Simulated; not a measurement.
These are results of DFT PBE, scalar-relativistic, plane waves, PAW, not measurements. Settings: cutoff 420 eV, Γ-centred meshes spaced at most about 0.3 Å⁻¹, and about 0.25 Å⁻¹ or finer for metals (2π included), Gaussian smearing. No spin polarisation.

Temperature and zero-point effects are left out.

Two relaxed structures of ZnAs:

A.

```
Zn As
1.0
    -1.88228    2.71773    3.77592
     1.88228   -2.71773    3.77592
     1.88228    2.71773   -3.77592
Zn As
2 2
Cartesian
  0.0000 1.3509 3.7759
  1.8823 1.3668 0.0000
  0.0000 2.7177 1.4911
  1.8823 0.0000 2.2848
```

B.

```
Zn As
1.0
     2.85088    0.00000    0.00000
    -1.42544    2.46893    0.00000
     0.00000    0.00000    5.24359
Zn As
1 1
Direct
  0.00000 0.00000 0.50000
  0.00000 0.00000 0.00000
```

Question: Which form is favoured at zero pressure, and by what margin per atom?

Answer: A is lower, by 12 meV/atom. A has space group Immm (No. 71), 19.3 Å³/atom and no gap on its mesh; B has space group P6/mmm (No. 191), 18.5 Å³/atom and no gap. Counting As atoms around Zn (those within 1.25 times the shortest such distance or 1.15 times the sum of covalent radii, 1.27 where that leaves under three), A has Zn 6 and B has Zn 2. The lower one is the more open, so pressure narrows the difference. Even the lower one lies +0.18 eV/atom against the reference forms of the elements (uncorrected), so neither is stable at this level. Both come from invented guesses. The lowest form computed isn't among them: it has space group Pbca (No. 61), 20.1 Å³/atom, is reached from a measured cell (COD) and lies 0.31 eV/atom below the best shown.

The k mesh leaves some 4 meV/atom of noise in the energy of each metallic cell. In P6/mmm an odd number of electrons in the primitive cell allows no gap without spin; a larger cell or a magnetic state could open one. Cells relaxed within their symmetry can be saddle points. Some candidate types were left out of the draw beforehand, so a known form may be missing.
